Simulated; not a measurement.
# Se: substituted relatives, part 3 of 4

Aim: put other elements on the sites of Se (Se → Te; Se → Br), relax each crystal within the symmetry of the start, and see how size, gap and stability follow.

DFT PBE, scalar-relativistic, plane waves, PAW. The steps go on from the part before.

## (5) Relaxing cell and atoms (Te)

File input.yaml:

```yaml
crystal:
  lattice:
    - [4.5346744663, 0.0, 0.0]
    - [-2.2673372331, 3.9271432857, 0.0]
    - [0.0, 0.0, 5.9496740511]
  atoms:
    - { symbol: Te, position: [0.2670063169, 0.0, 0.3333333333] }
    - { symbol: Te, position: [0.0, 0.2670063169, 0.6666666667] }
    - { symbol: Te, position: [0.7329936831, 0.7329936831, 0.0] }
basis:
  ecutwfc: 420
kpoints:
  mp_grid: { grid: [12, 12, 6] }
hamiltonian:
  xc: pbe
scf:
  occupations: { method: gaussian, width: 0.01 }
output:
  forces: true
  stress: true
  eigenvalues: true
relax:
  adjacent_minimum: "off"
  f_tol: 0.01
  max_steps: 60
  cell: { stress_tol: 0.1 }
```

Launch:

```bash
dft run input.yaml --threads 1 --pin off --max-ram 2560MiB --backend cpu --events-out ev --progress --plain --runs-dir out
```

What it wrote, shortened:

```text
Warning: RAYON_NUM_THREADS=1 ignored (pool sized by the plan → 1); use --threads N
[...]
Pseudopotentials: kind: paw
Pseudopotential: Te, paw, valence charge 16, recommended cutoff 420 eV (normal), Te.paw
Functional definition: PBE
[...]
Crystal: 3 atoms, lattice volume = 105.954 Å³
Basis set: ecut = 420 eV, 2101 PW (Γ), exchange–correlation on 64×64×80 points (8 copies of the dense FFT grid, shifted against one another)
[...]
  F+E_penalty+E_count = -20939.87460975 eV   max|allowed force component| = 3.350e-3 eV/Å   (the final SCF, on the basis selected at the relaxed cell)
  cell:  # Å, volume = 105.9537 Å³
    - [4.534674466295127, -2.8867346328987697e-11, 0.0]
    - [-2.2673372331225634, 3.9271432857186546, 0.0]
    - [0.0, 0.0, 5.9496740511]
  atoms:
    - { symbol: Te, position: [0.26700631690000004, 0.0, 0.33333333333333337] }
    - { symbol: Te, position: [0.0, 0.26700631690000004, 0.6666666666666667] }
    - { symbol: Te, position: [0.7329936831, 0.7329936831000001, 0.0] }
```

It took 63 s on 1 thread of Arm Neoverse V1, shared host; peak memory 0.49 GiB.

Step by step:

```csv
step,energy from step 1 (eV/cell),largest force component (eV/Å),pressure (GPa),volume (Å³)
1,0.0000,0.0033,-0.07,105.95
2,0.0000,0.0034,-0.07,105.95
```

Step 1 is the start. Step 2 repeats the geometry before it on a plane-wave basis chosen anew for that cell, so its energy need not be comparable with the rows above.

|  | before | after | change |
| --- | --- | --- | --- |
| a (Å) | 4.535 | 4.535 | 0.0 % |
| b (Å) | 4.535 | 4.535 | 0.0 % |
| c (Å) | 5.950 | 5.950 | 0.0 % |
| volume (Å³/atom) | 35.32 | 35.32 | 0.0 % |
| shortest distance (Å) | 2.886 | 2.886 | 0.0 % |
| space group (0.01 Å) | P3_121 | P3_121 | same |

The run keeps the 6 symmetry operations of the start, so it could not have lowered the symmetry.

## (6) Seeking the band edges (Te)

Edit input.yaml of step 5 so:

```diff
@@ -13,2 +13,3 @@
   mp_grid: { grid: [12, 12, 6] }
+  band_path: { path: [VBM, CBM], npoints: 2 }
 hamiltonian:
@@ -21,6 +22,7 @@
   eigenvalues: true
-relax:
-  adjacent_minimum: "off"
-  f_tol: 0.01
-  max_steps: 60
-  cell: { stress_tol: 0.1 }
+checkpoint:
+  read: start.run
+  write: ck
+  compress: false
+  write_wavefunctions: false
+  write_every: 100000
```

Launch:

```bash
dft run input.yaml --threads 1 --pin off --max-ram 2560MiB --backend cpu --events-out ev --progress --plain --runs-dir out
```

What it wrote, shortened:

```text
[...]
SCF converged after 3 iterations
Free energy (F): -20939.874610 eV
[...]
E sigma→0 (E₀):  -20939.874610 eV
Fermi energy:    8.273790 eV
[...]
--- Forces (eV/Å), atoms counted from 1 ---
  atom   1  Te     0.00334904    -0.00000000    -0.00000000
  atom   2  Te    -0.00167452     0.00290036    -0.00000000
  atom   3  Te    -0.00167452    -0.00290036     0.00000000
[...]
--- Stress (GPa, compression-positive) ---
       -0.078225      -0.000000       0.000000
       -0.000000      -0.078225       0.000000
        0.000000       0.000000      -0.055869
  P = ⅓ Tr σ = -0.0708 GPa (-0.708 kbar)
--- Band table (eV; the first three rows and the last of 100) ---
[...]
```

Run time: 61 s. Hardware: 1 thread of Arm Neoverse V1, shared host; peak memory 0.46 GiB.

start.run is the saved state of the run that this one goes on from.

bands.tsv puts the valence top at k = (0.333, 0.333, 0.471) and the conduction bottom at (0.333, 0.333, 0.500) (fractions of the reciprocal vectors), 0.225 eV apart.

## (7) The substitution Se → Br

Br starts from the relaxed positions of Se, with all lengths scaled by 1.000, a guess from tabulated radii.

## (8) A first look at the start (Br)

File input.yaml:

```yaml
crystal:
  lattice:
    - [4.5257155738, 0.0, 0.0]
    - [-2.2628577869, 3.9193846572, 0.0]
    - [0.0, 0.0, 5.0436524507]
  atoms:
    - { symbol: Br, position: [0.2185979062, 0.0, 0.3333333333] }
    - { symbol: Br, position: [0.0, 0.2185979062, 0.6666666667] }
    - { symbol: Br, position: [0.7814020938, 0.7814020938, 0.0] }
basis:
  ecutwfc: 420
kpoints:
  mp_grid: { grid: [6, 6, 4] }
hamiltonian:
  xc: pbe
scf:
  occupations: { method: gaussian, width: 0.1 }
output:
  forces: true
  stress: true
  eigenvalues: true
```

Launch:

```bash
dft run input.yaml --threads 1 --pin off --max-ram 2560MiB --backend cpu --events-out ev --progress --plain --runs-dir out
```

What it wrote, shortened:

```text
[...]
SCF converged after 7 iterations
Free energy (F): -8346.410629 eV
[...]
E sigma→0 (E₀):  -8346.399740 eV
Entropy (-TS):   -0.021778 eV (-7.259 meV/atom)
Fermi energy:    4.472662 eV
[...]
--- Forces (eV/Å), atoms counted from 1 ---
  atom   1  Br     3.06884130     0.00000000     0.00000000
  atom   2  Br    -1.53442065     2.65769453    -0.00000000
  atom   3  Br    -1.53442065    -2.65769453    -0.00000000
[...]
--- Stress (GPa, compression-positive) ---
        9.021876       0.000000       0.000000
        0.000000       9.021876       0.000000
        0.000000       0.000000      25.561318
  P = ⅓ Tr σ = 14.5350 GPa (145.350 kbar)
--- Band table (eV; the first three rows and the last of 24) ---
  k-point 0: bands = ["-13.7184", "-10.5500", "-10.5500", "-1.4330", "-1.4330", "-0.7304", "0.7751", "0.7751", "1.9460", "4.0907", "4.0907", "4.4683", "9.0648", "10.5475", "10.5475"]
[...]
```

Wall time 3.5 s (1 thread of Arm Neoverse V1, shared host); peak memory 0.32 GiB.

Read-out: pressure 14.5 GPa, largest force 3.07 eV/Å, gap on this mesh none (metal). With stress or forces this large, a rough relaxation on a coarse mesh goes ahead of the careful one.

## (9) A loose first relaxation (Br)

Edit input.yaml of step 8 so:

```diff
@@ -21 +21,6 @@
   eigenvalues: true
+relax:
+  adjacent_minimum: "off"
+  f_tol: 0.05
+  max_steps: 60
+  cell: { stress_tol: 0.5 }
```

Launch:

```bash
dft run input.yaml --threads 1 --pin off --max-ram 2560MiB --backend cpu --events-out ev --progress --plain --runs-dir out
```

What it wrote:

```text
Warning: RAYON_NUM_THREADS=1 ignored (pool sized by the plan → 1); use --threads N
Engine: dft, aarch64-unknown-linux-gnu
Pseudopotentials: kind: paw
Pseudopotential: Br, paw, valence charge 7, recommended cutoff 420 eV (normal), Br.paw
Functional definition: PBE
  parameter kappa = 0.804
  parameter beta = 0.06672455060314922
  exchange = pbe_x(kappa = kappa, mu = beta*pi^2/3)
  correlation = pbe_c(beta = beta)
Crystal: 3 atoms, lattice volume = 89.464 Å³
Basis set: ecut = 420 eV, 1787 PW (Γ), exchange–correlation on 64×64×72 points (8 copies of the dense FFT grid, shifted against one another)
Bands: 15, of which v1, the nominal top of the filled ones, is band 11 counted from 1 (10 counted from 0)
Symmetry: 6 space group operations
Space group: P3121 (ITA 152), of the structure as read, at distance tolerance 4.5e-5 Å
k-points: 24 of 144 (time reversal used)
Non-local potential: Br, projectors of the file, l = 0: 2, l = 1: 2, l = 2: 2
PAW form: soft (Blöchl's): semilocal exchange-correlation on the pseudo side does not see the compensation charge
PAW one-centre angular grid: Br, 110 points (default); XC on 64 Gauss nodes
Initial density: superposition of atomic densities (neutral atoms: chi_scale 0, normalization atom), corrected by the library's trained network
Initial wavefunctions: pseudopotential atomic-orbital guess
Functional: x = pbe(κ = 0.804, μ = 0.2195149727645171), c = pbe(β = 0.06672455060314922)
SCF iter   1: F=—  HF=-8346.410148 eV  |F-HF|=—  |Δ(HF+E_count)|=         —  Δρ=5.75e-3  dr2=1.80e-2  ethr=1.77e-3  ⟨swp⟩=6.4  Hψ=2331  notcnv=0
preconditioner: auto → LDOS  [metal: Δε(μ)=0.021 eV  Ē_g=11.758 eV  σ=0.100 eV  W_gap=0.12  n_scr=20 (ndim 8)  ℏωp=18.0 eV  f_vac=0.027  D(μ)=4.33/eV (n_scr^D=28)  β→1.0]
SCF iter   2: F=—  HF=-8346.410863 eV  |F-HF|=—  |Δ(HF+E_count)|=   7.14e-4  Δρ=1.90e-3  dr2=2.38e-3  ethr=8.56e-5  ⟨swp⟩=2.3  Hψ=908  notcnv=0  defer=1
SCF iter   3: F=—  HF=-8346.410579 eV  |F-HF|=—  |Δ(HF+E_count)|=   2.84e-4  Δρ=4.07e-4  dr2=1.62e-4  ethr=1.13e-5  ⟨swp⟩=2.6  Hψ=614  notcnv=0  defer=1
SCF iter   4: F=—  HF=-8346.410652 eV  |F-HF|=—  |Δ(HF+E_count)|=   7.29e-5  Δρ=1.72e-4  dr2=5.04e-5  ethr=7.71e-7  ⟨swp⟩=2.0  Hψ=586  notcnv=0  defer=1
SCF iter   5: F=—  HF=-8346.410629 eV  |F-HF|=—  |Δ(HF+E_count)|=   2.35e-5  Δρ=4.16e-5  dr2=2.02e-6  ethr=2.40e-7  ⟨swp⟩=2.0  Hψ=546  notcnv=0  defer=1
SCF iter   6: F=—  HF=-8346.410629 eV  |F-HF|=—  |Δ(HF+E_count)|=   5.99e-7  Δρ=1.01e-5  dr2=1.08e-7  ethr=9.60e-9  ⟨swp⟩=2.1  Hψ=589  notcnv=0  defer=1
SCF iter   7: F=-8346.410629 eV  HF=-8346.410629 eV  |F-HF|=9.72e-9  |Δ(HF+E_count)|=   9.50e-8  Δρ=2.43e-6  dr2=5.24e-9  ethr=4.76e-10  ⟨swp⟩=6.3  Hψ=1898  notcnv=0
SCF 1 converged in 7 iterations: F = -8346.410629 eV  dr2 = 5.24e-9
relax step   1: F+E_penalty+E_count = -8346.41062931 eV  Δ(F+E_penalty+E_count) = +0.000e0 eV  max|allowed force component| = 3.069e0 eV/Å  Δτ_max = 0.0000 Å  P = +14.535 GPa  Ω = 89.464 Å³  (7 SCF iters, dr2 threshold 1.00e-7 eV, accepted)
Crystal: 3 atoms, lattice volume = 95.651 Å³
Basis set: ecut = 420 eV, 1883 PW (Γ), exchange–correlation on 64×64×72 points (8 copies of the dense FFT grid, shifted against one another)
Initial density: handed on by an earlier stage of this run
Initial wavefunctions: those handed on with the density
iter 1 solved again at ethr=1.64e-4 eV; its pass at ethr=3.10e-3 eV (dr2=3.44e-2 eV) is discarded
SCF iter   1: F=—  HF=-8347.562125 eV  |F-HF|=—  |Δ(HF+E_count)|=         —  Δρ=7.35e-3  dr2=3.44e-2  ethr=1.64e-4  ⟨swp⟩=1.0  Hψ=2899  notcnv=0
preconditioner: auto → LDOS  [metal: Δε(μ)=0.092 eV  Ē_g=11.261 eV  σ=0.100 eV  W_gap=0.46  n_scr=20 (ndim 8)  ℏωp=17.4 eV  f_vac=0.025  D(μ)=3.80/eV (n_scr^D=22)  β→1.0]
SCF iter   2: F=—  HF=-8347.556776 eV  |F-HF|=—  |Δ(HF+E_count)|=   5.35e-3  Δρ=3.58e-3  dr2=8.56e-3  ethr=1.64e-4  ⟨swp⟩=2.1  Hψ=652  notcnv=0
SCF iter   3: F=—  HF=-8347.554559 eV  |F-HF|=—  |Δ(HF+E_count)|=   2.22e-3  Δρ=5.00e-4  dr2=2.14e-4  ethr=4.08e-5  ⟨swp⟩=2.0  Hψ=618  notcnv=0
SCF iter   4: F=—  HF=-8347.554589 eV  |F-HF|=—  |Δ(HF+E_count)|=   2.97e-5  Δρ=1.33e-4  dr2=2.96e-5  ethr=1.02e-6  ⟨swp⟩=2.1  Hψ=569  notcnv=0
SCF iter   5: F=—  HF=-8347.554584 eV  |F-HF|=—  |Δ(HF+E_count)|=   4.95e-6  Δρ=3.20e-5  dr2=9.35e-7  ethr=1.41e-7  ⟨swp⟩=2.0  Hψ=545  notcnv=0
SCF iter   6: F=-8347.554585 eV  HF=-8347.554585 eV  |F-HF|=4.59e-8  |Δ(HF+E_count)|=   1.15e-6  Δρ=7.91e-6  dr2=4.70e-8  ethr=1.43e-9  ⟨swp⟩=7.0  Hψ=2048  notcnv=0
SCF 2 converged in 6 iterations: F = -8347.554585 eV  dr2 = 4.70e-8
relax step   2: F+E_penalty+E_count = -8347.55458494 eV  Δ(F+E_penalty+E_count) = -1.144e0 eV  max|allowed force component| = 1.137e0 eV/Å  Δτ_max = 0.1034 Å  P = +5.221 GPa  Ω = 95.651 Å³  energy of the carried Pulay correction = -5.236e-4 eV  (6 SCF iters, dr2 threshold 3.00e-7 eV, accepted)
Crystal: 3 atoms, lattice volume = 98.383 Å³
Basis set: ecut = 420 eV, 1885 PW (Γ), exchange–correlation on 64×64×72 points (8 copies of the dense FFT grid, shifted against one another)
iter 1 solved again at ethr=6.01e-5 eV; its pass at ethr=3.10e-3 eV (dr2=1.26e-2 eV) is discarded
SCF iter   1: F=—  HF=-8347.864680 eV  |F-HF|=—  |Δ(HF+E_count)|=         —  Δρ=3.93e-3  dr2=1.12e-2  ethr=6.01e-5  ⟨swp⟩=3.2  Hψ=3040  notcnv=0
preconditioner: auto → LDOS  [metal: Δε(μ)=0.095 eV  Ē_g=11.100 eV  σ=0.100 eV  W_gap=0.49  n_scr=20 (ndim 8)  ℏωp=17.2 eV  f_vac=0.026  D(μ)=4.63/eV (n_scr^D=40)  β→1.0]
SCF iter   2: F=—  HF=-8347.862448 eV  |F-HF|=—  |Δ(HF+E_count)|=   2.23e-3  Δρ=2.18e-3  dr2=3.13e-3  ethr=5.35e-5  ⟨swp⟩=2.7  Hψ=591  notcnv=0
SCF iter   3: F=—  HF=-8347.861696 eV  |F-HF|=—  |Δ(HF+E_count)|=   7.52e-4  Δρ=2.40e-4  dr2=4.94e-5  ethr=1.49e-5  ⟨swp⟩=2.0  Hψ=611  notcnv=0
SCF iter   4: F=—  HF=-8347.861767 eV  |F-HF|=—  |Δ(HF+E_count)|=   7.06e-5  Δρ=6.93e-5  dr2=6.87e-6  ethr=2.35e-7  ⟨swp⟩=2.0  Hψ=557  notcnv=0
SCF iter   5: F=—  HF=-8347.861767 eV  |F-HF|=—  |Δ(HF+E_count)|=   2.27e-8  Δρ=1.88e-5  dr2=4.04e-7  ethr=3.27e-8  ⟨swp⟩=2.1  Hψ=587  notcnv=0
SCF iter   6: F=-8347.861767 eV  HF=-8347.861767 eV  |F-HF|=1.77e-8  |Δ(HF+E_count)|=   3.06e-7  Δρ=4.38e-6  dr2=1.58e-8  ethr=1.43e-9  ⟨swp⟩=6.4  Hψ=1786  notcnv=0
SCF 3 converged in 6 iterations: F = -8347.861767 eV  dr2 = 1.58e-8
relax step   3: F+E_penalty+E_count = -8347.86176694 eV  Δ(F+E_penalty+E_count) = -3.072e-1 eV  max|allowed force component| = 5.083e-1 eV/Å  Δτ_max = 0.0568 Å  P = +2.034 GPa  Ω = 98.383 Å³  energy of the carried Pulay correction = -7.439e-4 eV  (6 SCF iters, dr2 threshold 3.00e-7 eV, accepted)
[... 11 lines left out ...]
relax step   4: F+E_penalty+E_count = -8348.01138842 eV  Δ(F+E_penalty+E_count) = -1.496e-1 eV  max|allowed force component| = 2.442e-1 eV/Å  Δτ_max = 0.0601 Å  P = +0.486 GPa  Ω = 97.375 Å³  energy of the carried Pulay correction = -6.634e-4 eV  (6 SCF iters, dr2 threshold 3.00e-7 eV, accepted)
[... 10 lines left out ...]
relax step   5: F+E_penalty+E_count = -8348.10067007 eV  Δ(F+E_penalty+E_count) = -8.928e-2 eV  max|allowed force component| = 1.677e-1 eV/Å  Δτ_max = 0.0732 Å  P = -0.233 GPa  Ω = 93.392 Å³  energy of the carried Pulay correction = -3.365e-4 eV  (5 SCF iters, dr2 threshold 3.00e-7 eV, accepted)
[... 11 lines left out ...]
relax step   6: F+E_penalty+E_count = -8348.19777033 eV  Δ(F+E_penalty+E_count) = -9.710e-2 eV  max|allowed force component| = 6.386e-2 eV/Å  Δτ_max = 0.2000 Å  P = +0.977 GPa  Ω = 85.224 Å³  energy of the carried Pulay correction = +3.803e-4 eV  (6 SCF iters, dr2 threshold 3.00e-7 eV, accepted)
[... 12 lines left out ...]
relax step   7: F+E_penalty+E_count = -8348.23734622 eV  Δ(F+E_penalty+E_count) = -3.958e-2 eV  max|allowed force component| = 2.608e-3 eV/Å  Δτ_max = 0.0250 Å  P = +0.771 GPa  Ω = 86.575 Å³  energy of the carried Pulay correction = +2.572e-4 eV  (6 SCF iters, dr2 threshold 3.00e-7 eV, accepted)
[... 10 lines left out ...]
relax step   8: F+E_penalty+E_count = -8348.24725880 eV  Δ(F+E_penalty+E_count) = -9.913e-3 eV  max|allowed force component| = 4.627e-3 eV/Å  Δτ_max = 0.0026 Å  P = -0.563 GPa  Ω = 90.901 Å³  energy of the carried Pulay correction = -1.247e-4 eV  (4 SCF iters, dr2 threshold 3.00e-7 eV, accepted)
[... 9 lines left out ...]
relax step   9: F+E_penalty+E_count = -8348.25149917 eV  Δ(F+E_penalty+E_count) = -4.240e-3 eV  max|allowed force component| = 7.018e-4 eV/Å  Δτ_max = 0.0015 Å  P = +0.043 GPa  Ω = 89.070 Å³  energy of the carried Pulay correction = +3.457e-5 eV  (4 SCF iters, dr2 threshold 3.00e-7 eV, accepted)
Basis set: ecut = 420 eV, 1765 PW (Γ), exchange–correlation on 60×60×80 points (8 copies of the dense FFT grid, shifted against one another)
Initial wavefunctions: pseudopotential atomic-orbital guess (no wavefunctions were taken with the density)
iter 1 solved again at ethr=2.06e-7 eV; its pass at ethr=3.10e-3 eV (dr2=4.32e-5 eV) is discarded
SCF iter   1: F=—  HF=-8348.251397 eV  |F-HF|=—  |Δ(HF+E_count)|=         —  Δρ=4.44e-5  dr2=2.21e-7  ethr=2.06e-7  ⟨swp⟩=3.9  Hψ=3312  notcnv=0
preconditioner: auto → LDOS  [metal: Δε(μ)=0.030 eV  Ē_g=11.240 eV  σ=0.100 eV  W_gap=0.17  n_scr=20 (ndim 8)  ℏωp=18.0 eV  f_vac=0.014  D(μ)=4.17/eV (n_scr^D=40)  β→1.0]
SCF iter   2: F=—  HF=-8348.251416 eV  |F-HF|=—  |Δ(HF+E_count)|=   1.88e-5  Δρ=5.28e-6  dr2=2.04e-8  ethr=1.05e-9  ⟨swp⟩=2.1  Hψ=623  notcnv=0
SCF iter   3: F=-8348.251416 eV  HF=-8348.251416 eV  |F-HF|=1.60e-9  |Δ(HF+E_count)|=  8.84e-10  Δρ=1.67e-6  dr2=2.91e-9  ethr=1.43e-11  ⟨swp⟩=7.4  Hψ=1999  notcnv=0
SCF 10 converged in 3 iterations: F = -8348.251416 eV  dr2 = 2.91e-9
relax step  10: F+E_penalty+E_count = -8348.25141554 eV  Δ(F+E_penalty+E_count) = +8.364e-5 eV  max|allowed force component| = 7.133e-4 eV/Å  Δτ_max = 0.0000 Å  P = +0.042 GPa  Ω = 89.070 Å³  stress off target by 5.42e-2 GPa  SCF on the basis re-selected at this cell (its energy is not comparable with the rows above)  (3 SCF iters)
basis re-selected at this cell: Δ(F+E_penalty+E_count) = +8.364e-5 eV, ΔP = -0.001 GPa vs the last step (what re-selecting the basis moved, of the pressure what is left beyond the Pulay correction that the steps carried, after the strain that the cell walked since its last selection, with what the two solves' SCF thresholds leave and, on support functions, any second-order correction that the steps lacked; it is no measure of the basis error at this ecutwfc). The dense FFT grid was sized anew with the basis: this SCF ran on 30×30×40 points, the steps before it on 32×32×36, so part of this shift can come from that change (see relax.cell in the input reference). This SCF's stress stands 5.42e-2 GPa from its target on what of the cell is left free (relax.cell.stress_tol is 5.00e-1 GPa) and its largest allowed force component is 7.13e-4 eV/Å (relax.f_tol is 5.00e-2 eV/Å): within both
SCF converged after 3 iterations
Free energy (F): -8348.251416 eV
Harris-Foulkes:  -8348.251416 eV  (|F-HF|=1.60e-9)
Internal energy: -8348.230545 eV  (E = F + TS)
E sigma→0 (E₀):  -8348.240980 eV
Entropy (-TS):   -0.020871 eV (-6.957 meV/atom)
Fermi energy:    3.269807 eV
--- Per-component energies (eV) ---
  E_band       = -53.419324
  E_kinetic    = 392.701537
  E_local      = -589.263625  (includes V_loc(G=0)·N_el)
  E_nonlocal   = 210.435938
  E_hartree    = 135.511858
  E_xc         = -786.656257
  E_vxc        = -302.221641  (∫ρ·V_xc dr)
  E_paw        = -6741.125942  (= ΣΔE_a)
  E_vpaw       = -36.095103  (= ΣTr[D̂ρ^β])
  E_aug_tail   = 0.000000  (compensation charges beyond the density's cutoff)
  E_ewald      = -969.834054
  E_smearing   = -0.020871  (= −TS)
  E_closure    = 0.000000  (closes the sum)
  Σ components = -8348.251416   (vs F -8348.251416, Δ=0.00e0)
--- Forces (eV/Å), atoms counted from 1 ---
  atom   1  Br    -0.00071331     0.00000000     0.00000000
  atom   2  Br     0.00035666    -0.00061775     0.00000000
  atom   3  Br     0.00035666     0.00061775    -0.00000000
  max |Σ_I F_I| component: 5.42e-20 eV/Å
--- Stress (GPa, compression-positive) ---
        0.054225       0.000000      -0.000000
        0.000000       0.054225       0.000000
       -0.000000      -0.000000       0.018026
  P = ⅓ Tr σ = 0.0422 GPa (0.422 kbar)
--- Band table (eV; the first three rows and the last of 24) ---
  k-point 0: bands = ["-12.3569", "-10.5250", "-10.5250", "0.5046", "0.5046", "0.7521", "0.7530", "0.7530", "0.7540", "3.0977", "3.0977", "3.1804", "9.7228", "11.1754", "11.1754"]
  k-point 1: bands = ["-12.2073", "-11.1771", "-10.0159", "0.2620", "0.4526", "0.4526", "0.9941", "1.2848", "1.2848", "2.6884", "2.7536", "2.7536", "10.6024", "10.6912", "11.4378"]
  k-point 2: bands = ["-11.7859", "-11.7859", "-9.8222", "0.1910", "0.3585", "0.3585", "1.7703", "1.7703", "2.0127", "2.0135", "2.0135", "2.0144", "10.7009", "10.9872", "10.9872"]
  k-point 23: bands = ["-11.0926", "-11.0919", "-11.0919", "-1.1929", "-1.1927", "-1.1927", "2.4343", "2.4345", "2.4345", "2.5701", "2.5701", "2.5712", "12.0920", "12.0920", "12.0925"]
--- Relaxed structure (9 steps of the walk, 9 accepted, 1 SCFs on fresh bases) ---
  F+E_penalty+E_count = -8348.25141554 eV   max|allowed force component| = 7.133e-4 eV/Å   (the final SCF, on the basis selected at the relaxed cell)
  cell:  # Å, volume = 89.0704 Å³
    - [4.340142462067231, 6.867584712943206e-18, 2.0877135817213975e-17]
    - [-2.1700712310336154, 3.758673628193761, -1.043856790860698e-17]
    - [2.326637976055118e-17, -4.2169520621658286e-33, 5.460028041280819]
  atoms:
    - { symbol: Br, position: [0.33338699499675434, -2.3236551258453222e-18, 0.33333333333333326] }
    - { symbol: Br, position: [2.4181748264123148e-17, 0.3333869949967544, 0.6666666666666665] }
    - { symbol: Br, position: [0.6666130050032456, 0.6666130050032456, -5.7177208260479264e-18] }
```

Wall time 41 s (1 thread of Arm Neoverse V1, shared host); peak memory 0.34 GiB.

The steps of the relaxation:

```
step  E - E(step 1) (eV/cell)  largest force component (eV/Å)  pressure (GPa)  volume (Å³)
   1                   0.0000                          3.0688           14.54        89.46
   2                  -1.1440                          1.1369            5.22        95.65
   3                  -1.4511                          0.5083            2.03        98.38
   4                  -1.6008                          0.2442            0.49        97.38
   5                  -1.6900                          0.1677           -0.23        93.39
   6                  -1.7871                          0.0639            0.98        85.22
   7                  -1.8267                          0.0026            0.77        86.57
   8                  -1.8366                          0.0046           -0.56        90.90
   9                  -1.8409                          0.0007            0.04        89.07
  10                  -1.8408                          0.0007            0.04        89.07
```

Step 1 is the start. Step 10 repeats the geometry before it on a plane-wave basis chosen anew for that cell, so its energy need not be comparable with the rows above.

|  | before | after | change |
| --- | --- | --- | --- |
| a (Å) | 4.526 | 4.340 | -4.1 % |
| b (Å) | 4.526 | 4.340 | -4.1 % |
| c (Å) | 5.044 | 5.460 | +8.3 % |
| volume (Å³/atom) | 29.82 | 29.69 | -0.4 % |
| shortest distance (Å) | 2.401 | 3.097 | +29.0 % |
| space group (0.01 Å) | P3_121 | R-3m | changed |

[end of part 3 of 4]
